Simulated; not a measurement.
Slab: SnSe, a slab with vacuum.

```xyz
4
Lattice="4.2853 0.0000 0.0000 0.0000 4.2853 0.0000 0.0000 0.0000 10.9907" Properties=species:S:1:pos:R:3 pbc="T T T"
Sn    0.0000    2.1427    6.8996
Sn    2.1427    0.0000    4.0911
Se    0.0000    2.1427    4.2200
Se    2.1427    0.0000    6.7707
```

```yaml
Program: an electronic-structure code
Task: single point
Functional: PBE
Potentials_or_basis: all-electron LAPW, scalar-relativistic
Cutoff: 260 eV (chosen from the basis error)
Basis_error_allowed: 0.001 eV/atom
k_mesh: 6 × 6 × 3
Occupations: fermi-dirac, width 0.05 eV
Spin: no spin polarisation
```

On this cell: largest force 0.248 eV/Å; band gap on the k mesh 1.53 eV, direct.

The same run follows on a disturbed copy (atoms moved at random, drawn with an rms of 0.05 Å):

```xyz
4
Lattice="4.2853 0.0000 0.0000 0.0000 4.2853 0.0000 0.0000 0.0000 10.9907" Properties=species:S:1:pos:R:3 pbc="T T T"
Sn   -0.0272    2.2281    6.9411
Sn    2.1322    0.0251    4.1333
Se   -0.0060    2.1089    4.1925
Se    2.1971   -0.0125    6.7580
```

Question: What changes?

Answer: The energy moves by +6.3 meV/atom; largest force 0.680 eV/Å; band gap on the k mesh 1.51 eV, direct.

Forces on the atoms (eV/Å):
```
Sn   0.027 -0.020 -0.261
Sn  -0.031  0.028 -0.580
Se   0.094  0.009  0.167
Se  -0.089 -0.016  0.674
```

Stress tensor (GPa, compression positive):
```
 0.55 -0.06 -0.12
-0.06  0.59 -0.08
-0.12 -0.08  0.83
```

Caveats: spin-orbit coupling is left out, which moves the levels of the heavy elements.

A k mesh can miss the band edges.

Run times: of two timed runs behind this (PBE single point; inputs of 4 atoms), the shorter took 39 s of wall time and the longer 3.2 min, on 2 threads of AMD EPYC 7R43 (Zen 3). Launch command: `dft run input.yaml --threads 2 --pin off --max-ram 6144MiB --backend cpu --events-out ev --progress --plain --runs-dir out`. The hosts were shared, and the program was a development build.
